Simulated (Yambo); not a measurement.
# TaSeS (P3m1) in Yambo: further runs

The runs below take TaSeS through optical spectrum, with PBEsol.

Everything below comes from runs of Yambo 5.3.0. Logs are shortened: lines on timing, memory, paths and dates and some standing lists are left out, and cuts for length are marked.

### Step 1. The crystal as given

The structure is trigonal, space group P3m1 (No. 156). Conventional cell: a = 3.433 Å, b = 3.433 Å, c = 6.400 Å, α = 90.00°, β = 90.00°, γ = 120.00°. Ta (site symmetry 3m) is surrounded by 3 S at 2.49 Å and 3 Se at 2.62 Å. Se (site symmetry 3m) has 3 Ta at 2.62 Å as nearest neighbours. S (site symmetry 3m) is surrounded by 3 Ta at 2.49 Å.

The cell comes from a database or a generator and needn't be the stable form of this composition.

### Step 2. Optical spectrum, PBEsol

Input file optics0.in:

```
optics
chi
Chimod= "IP"
% BndsRnXd
 1 | 38 |
%
% LongDrXd
 1 | 1 | 0 |
%
% QpntsRXd
 1 | 1 |
%
% EnRngeXd
 0 | 10 | eV
%
% DmRngeXd
 0.3 | 0.3 | eV
%
ETStpsXd= 200
```

Input file scf.in:

```
&CONTROL
  calculation = 'scf'
  prefix = 'pwscf'
  outdir = './tmp'
  pseudo_dir = './pseudo'
/
&SYSTEM
  ibrav = 0
  nat = 3
  ntyp = 3
  ecutwfc = 86
  nbnd = 25
  occupations = 'smearing'
  smearing = 'fd'
  degauss = 0.00367493
  force_symmorphic = .true.
/
&ELECTRONS
  conv_thr = 6d-10
  electron_maxstep = 120
  mixing_beta = 0.5
/
ATOMIC_SPECIES
Ta   180.9479 Ta.upf
Se    78.9710 Se.upf
S     32.0600 S.upf
CELL_PARAMETERS angstrom
   3.4333277683    0.0000000000    0.0000000000
  -1.7166638842    2.9733490669    0.0000000000
   0.0000000000    0.0000000000    6.3999500000
ATOMIC_POSITIONS crystal
Ta     0.0000000000    0.0000000000    0.0105970000
Se     0.6666666667    0.3333333333    0.7439080000
S      0.3333333333    0.6666666667    0.2454950000
K_POINTS automatic
12 12 6 0 0 0
```

Input file nscf.in:

```
&CONTROL
  calculation = 'nscf'
  prefix = 'pwscf'
  outdir = './tmp'
  pseudo_dir = './pseudo'
/
&SYSTEM
  ibrav = 0
  nat = 3
  ntyp = 3
  ecutwfc = 86
  nbnd = 38
  occupations = 'smearing'
  smearing = 'fd'
  degauss = 0.00367493
  force_symmorphic = .true.
/
&ELECTRONS
  conv_thr = 1d-08
  diago_full_acc = .true.
  diago_thr_init = 1d-06
/
ATOMIC_SPECIES
Ta   180.9479 Ta.upf
Se    78.9710 Se.upf
S     32.0600 S.upf
CELL_PARAMETERS angstrom
   3.4333277683    0.0000000000    0.0000000000
  -1.7166638842    2.9733490669    0.0000000000
   0.0000000000    0.0000000000    6.3999500000
ATOMIC_POSITIONS crystal
Ta     0.0000000000    0.0000000000    0.0105970000
Se     0.6666666667    0.3333333333    0.7439080000
S      0.3333333333    0.6666666667    0.2454950000
K_POINTS automatic
9 9 6 0 0 0
```

Potentials or basis: PseudoDojo 0.4.1 SR PBEsol standard.

Launch:

```console
$ OMP_NUM_THREADS=1 pw.x -in scf.in > scf.out
$ OMP_NUM_THREADS=1 pw.x -in nscf.in > nscf.out
$ cd tmp/pwscf.save; p2y; mv SAVE ../..; cd ../..
$ OMP_NUM_THREADS=1 yambo
$ OMP_NUM_THREADS=1 yambo -F optics0.in -J optics0 -C optics0_out
```

Yambo's report:

```text
[... sections 02.01 to 02.04 as in the set-up run ...]

  [02.05] Energies & Occupations
  ==============================

  [X] === General ===
  [X] Electronic Temperature                        :  0.258606E-1   300.100    [eV K]
  [X] Bosonic    Temperature                        :  0.258606E-1   300.100    [eV K]
  [X] Finite Temperature mode                       : yes
  [X] El. density                                   :  0.53571E+24 [cm-3]
  [X] Fermi Level                                   :  10.32832 [eV]

  [X] === Gaps and Widths ===
  [X] Conduction Band Min                           :  10.32832 [eV]
  [X] Valence Band Max                              :  10.32832 [eV]
  [X] Filled Bands                                  :  17
  [X] Metallic Bands                                :  18  20
  [X] Empty Bands                                   :   21   38

  [X] === Metallic Characters ===
  [X] N of el / N of met el                         :  35.00000   0.99437
  [X] Average metallic occ.                         :  0.082864

  [WARNING] [X] Metallic system

 [03] Transferred momenta grid and indexing
 ==========================================

 IBZ Q-points                                      :   62
 BZ  Q-points                                      :   486

 K/Q-points units:
 rlu = crystal or reduced units; cc = cartesian coordinates; iku = interal k-units

 Q [ 1]         [rlu]:  0.000000  0.000000  0.000000
 Q [ 2]         [rlu]:  0.000000  0.000000  0.166667
 Q [ 3]         [rlu]:  0.000000  0.000000  0.333333
 Q [ 4]         [rlu]:  0.000000  0.000000 -0.500000
 Q [ 5]         [rlu]: -0.90775E-17  0.11111       0.0000
 Q [ 6]         [rlu]: -0.90775E-17  0.11111      0.16667
 Q [ 7]         [rlu]: -0.90775E-17  0.11111      0.33333
 Q [ 8]         [rlu]: -0.90775E-17  0.11111     -0.50000
 Q [ 9]         [rlu]: -0.18155E-16  0.22222       0.0000
 Q [10]         [rlu]: -0.18155E-16  0.22222      0.16667
 Q [11]         [rlu]: -0.18155E-16  0.22222      0.33333
 Q [12]         [rlu]: -0.18155E-16  0.22222     -0.50000
 Q [13]         [rlu]: -0.27233E-16  0.33333       0.0000
 Q [14]         [rlu]: -0.27233E-16  0.33333      0.16667
 Q [15]         [rlu]: -0.27233E-16  0.33333      0.33333
 Q [16]         [rlu]: -0.27233E-16  0.33333     -0.50000
 Q [17]         [rlu]: -0.36310E-16  0.44444       0.0000
 Q [18]         [rlu]: -0.36310E-16  0.44444      0.16667
 Q [19]         [rlu]: -0.36310E-16  0.44444      0.33333
 Q [20]         [rlu]: -0.36310E-16  0.44444     -0.50000
 Q [21]         [rlu]:  0.111111  0.111111  0.000000
 Q [22]         [rlu]:  0.111111  0.111111  0.166667
 Q [23]         [rlu]:  0.111111  0.111111  0.333333
 Q [24]         [rlu]:  0.111111  0.111111 -0.500000
 Q [25]         [rlu]:  0.111111  0.222222  0.000000
 Q [26]         [rlu]:  0.111111  0.222222  0.166667
 Q [27]         [rlu]:  0.111111  0.222222  0.333333
 Q [28]         [rlu]:  0.111111  0.222222 -0.500000
 Q [29]         [rlu]:  0.111111  0.333333  0.000000
 Q [30]         [rlu]:  0.111111  0.333333  0.166667
 Q [31]         [rlu]:  0.111111  0.333333  0.333333
 Q [32]         [rlu]:  0.111111  0.333333 -0.500000
 Q [33]         [rlu]:  0.111111  0.444444  0.000000
 Q [34]         [rlu]:  0.111111  0.444444  0.166667
 Q [35]         [rlu]:  0.111111  0.444444  0.333333
 Q [36]         [rlu]:  0.111111  0.444444 -0.500000
 Q [37]         [rlu]:  0.222222  0.222222  0.000000
 Q [38]         [rlu]:  0.222222  0.222222  0.166667
 Q [39]         [rlu]:  0.222222  0.222222  0.333333
 Q [40]         [rlu]:  0.222222  0.222222 -0.500000
 Q [41]         [rlu]:  0.222222  0.333333  0.000000
 Q [42]         [rlu]:  0.222222  0.333333  0.166667
 Q [43]         [rlu]:  0.222222  0.333333  0.333333
 Q [44]         [rlu]:  0.222222  0.333333 -0.500000
 Q [45]         [rlu]:  0.333333  0.333333  0.000000
 Q [46]         [rlu]:  0.333333  0.333333  0.166667
 Q [47]         [rlu]:  0.333333  0.333333  0.333333
 Q [48]         [rlu]:  0.333333  0.333333 -0.500000
 Q [49]         [rlu]:  0.90775E-17 -0.11111      0.16667
 Q [50]         [rlu]:  0.90775E-17 -0.11111      0.33333

 Remaining 12 points informations can be written running with -fatlog

 [04] Dipoles
 ============

  [04.01] Setup: observables and procedures
  =========================================

  [WARNING] [x,Vnl] slows the Dipoles computation. To neglect it rename the ns.kb_pp file
  [WF-Oscillators/G space/Transverse up loader] Normalization (few states)  min/max  :  0.22518E-16   1.0000

  [WR./optics0//ndb.dipoles]------------------------------------------------------
   Brillouin Zone Q/K grids (IBZ/BZ)                :    62   486    62   486
   RL vectors                                       :   7245 [WF]
   Fragmentation                                    : yes
   Electronic Temperature                           :  300.1000 [K]
   Bosonic    Temperature                           :  300.1000 [K]
   DIP band range                                   :    1   38
   DIP band range limits                            :  20  18
   DIP e/h energy range                             : -1.000000 -1.000000 [eV]
   RL vectors in the sum                            :   7245
   [r,Vnl] included                                 : yes
   Bands ordered                                    : yes
   Direct v evaluation                              : no
   Approach used                                    : G-space v
   Dipoles computed                                 : R V P [G-space]
   Wavefunctions                                    : Perdew, Burke & Ernzerhof SOL(X)+Perdew, Burke & Ernzerhof SOL(C)

  [WARNING] [r,Vnl^pseudo] included in position and velocity dipoles.

  [WARNING] In case H contains other non local terms, these are neglected

 [05] Optics
 ===========

 [X-CG] R(p) Tot o/o(of R):   20050  180525     100

 [WARNING] The system is a metal but Drude term not included.
```

Wall time 2.9 min (1 thread of Intel Xeon 6975P-C (Granite Rapids), shared host); peak memory 0.3 GiB.

Results:

```yaml
Band_gap_on_the_k_mesh_mean-field_level: none (metal or under the smearing width)
```

Dielectric function (along the field direction of the input):
| energy (eV) | real part | imaginary part |
| --- | --- | --- |
| 0.25 | 47.32 | 21.27 |
| 0.55 | 18.89 | 33.44 |
| 0.90 | 9.24 | 21.59 |
| 1.26 | 0.95 | 17.37 |
| 1.56 | 0.59 | 10.03 |
| 1.91 | 2.22 | 6.56 |
| 2.26 | 3.90 | 5.01 |
| 2.56 | 5.02 | 4.81 |
| 2.91 | 5.54 | 5.00 |
| 3.27 | 5.97 | 4.99 |
| 3.57 | 6.11 | 5.56 |
| 3.92 | 6.04 | 5.73 |
| 4.27 | 6.28 | 6.22 |
| 4.57 | 6.38 | 6.82 |
| 4.92 | 6.10 | 8.35 |
| 5.28 | 4.42 | 9.21 |
| 5.63 | 3.04 | 9.31 |
| 5.93 | 2.21 | 9.08 |
| 6.28 | 0.80 | 9.42 |
| 6.63 | -1.00 | 8.10 |
| 6.93 | -1.31 | 6.73 |
| 7.29 | -1.17 | 5.81 |
| 7.64 | -1.05 | 5.18 |
| 7.94 | -1.05 | 4.85 |
| 8.29 | -0.99 | 4.32 |
| 8.64 | -0.70 | 4.05 |
| 8.94 | -0.71 | 3.94 |
| 9.30 | -0.71 | 3.85 |
| 9.65 | -0.73 | 3.70 |
| 10.00 | -0.86 | 3.57 |

Caveat: the intraband (Drude) term of the metal is left out; the ground state has no gap, which makes the many-body step unreliable; spectra need much finer meshes, so this one isn't converged; independent-particle spectra lack excitons. Spin-orbit coupling is left out, which matters for the levels of Ta.

### Step 3. Optical spectrum, PBEsol

Input file optics1.in:

```
optics
chi
Chimod= "HARTREE"
% BndsRnXd
 1 | 38 |
%
NGsBlkXd= 4 Ry
% LongDrXd
 1 | 1 | 0 |
%
% QpntsRXd
 1 | 1 |
%
% EnRngeXd
 0 | 15 | eV
%
% DmRngeXd
 0.1 | 0.1 | eV
%
ETStpsXd= 300
```

scf.in is that of step 2.

nscf.in is that of step 2.

Potentials or basis: PseudoDojo 0.4.1 SR PBEsol standard.

Launch:

```console
$ OMP_NUM_THREADS=1 pw.x -in scf.in > scf.out
$ OMP_NUM_THREADS=1 pw.x -in nscf.in > nscf.out
$ cd tmp/pwscf.save; p2y; mv SAVE ../..; cd ../..
$ OMP_NUM_THREADS=1 yambo
$ OMP_NUM_THREADS=1 yambo -F optics1.in -J optics1 -C optics1_out
```

Yambo's report:

```text
[... sections 02.01 to 02.04 as in the set-up run ...]

[... 5 lines left out ...]
  [X] Bosonic    Temperature                        :  0.258606E-1   300.100    [eV K]
  [X] Finite Temperature mode                       : yes
  [X] El. density                                   :  0.53571E+24 [cm-3]
  [X] Fermi Level                                   :  10.32832 [eV]

  [X] === Gaps and Widths ===
  [X] Conduction Band Min                           :  10.32832 [eV]
  [X] Valence Band Max                              :  10.32832 [eV]
  [X] Filled Bands                                  :  17
  [X] Metallic Bands                                :  18  20
  [X] Empty Bands                                   :   21   38

  [X] === Metallic Characters ===
  [X] N of el / N of met el                         :  35.00000   0.99437
  [X] Average metallic occ.                         :  0.082864

  [WARNING] [X] Metallic system

 [03] Transferred momenta grid and indexing
 ==========================================

[... 56 lines left out ...]

 Remaining 12 points informations can be written running with -fatlog

 [04] Dipoles
 ============

  [04.01] Setup: observables and procedures
  =========================================

  [WARNING] [x,Vnl] slows the Dipoles computation. To neglect it rename the ns.kb_pp file
  [WF-Oscillators/G space/Transverse up loader] Normalization (few states)  min/max  :  0.22518E-16   1.0000

  [WR./optics1//ndb.dipoles]------------------------------------------------------
   Brillouin Zone Q/K grids (IBZ/BZ)                :    62   486    62   486
   RL vectors                                       :   7245 [WF]
   Fragmentation                                    : yes
   Electronic Temperature                           :  300.1000 [K]
   Bosonic    Temperature                           :  300.1000 [K]
   DIP band range                                   :    1   38
   DIP band range limits                            :  20  18
   DIP e/h energy range                             : -1.000000 -1.000000 [eV]
   RL vectors in the sum                            :   7245
   [r,Vnl] included                                 : yes
   Bands ordered                                    : yes
   Direct v evaluation                              : no
   Approach used                                    : G-space v
   Dipoles computed                                 : R V P [G-space]
   Wavefunctions                                    : Perdew, Burke & Ernzerhof SOL(X)+Perdew, Burke & Ernzerhof SOL(C)

  [WARNING] [r,Vnl^pseudo] included in position and velocity dipoles.

  [WARNING] In case H contains other non local terms, these are neglected

 [05] Optics
 ===========

 [X-CG] R(p) Tot o/o(of R):   20050  180525     100

 [WARNING] The system is a metal but Drude term not included.
```

It took 3.8 min on 1 thread of Intel Xeon 6975P-C (Granite Rapids), shared host; peak memory 0.93 GiB.

Results:

* Band gap on the k mesh, mean-field level: none (metal or under the smearing width)

Dielectric function (along the field direction of the input):
| energy (eV) | real part | imaginary part |
| --- | --- | --- |
| 0.25 | 71.42 | 24.83 |
| 1.00 | 12.20 | 26.81 |
| 1.76 | -0.10 | 7.00 |
| 2.56 | 5.08 | 4.31 |
| 3.31 | 6.29 | 3.97 |
| 4.11 | 5.70 | 5.26 |
| 4.87 | 6.76 | 7.06 |
| 5.67 | 2.68 | 9.23 |
| 6.42 | -0.35 | 10.88 |
| 7.22 | -1.67 | 6.00 |
| 7.98 | -1.75 | 4.67 |
| 8.78 | -0.87 | 4.24 |
| 9.53 | -1.10 | 3.18 |
| 10.33 | -1.69 | 2.94 |
| 11.09 | -1.22 | 2.05 |
| 11.89 | -0.64 | 1.61 |
| 12.64 | -0.58 | 1.79 |
| 13.44 | -0.35 | 1.44 |
| 14.20 | -0.41 | 1.33 |
| 15.00 | -0.31 | 1.15 |

Caveat: the intraband (Drude) term of the metal is left out; the ground state has no gap, which makes the many-body step unreliable; spectra need much finer meshes, so this one isn't converged; these spectra lack excitons.

[end of part 1 of 3]
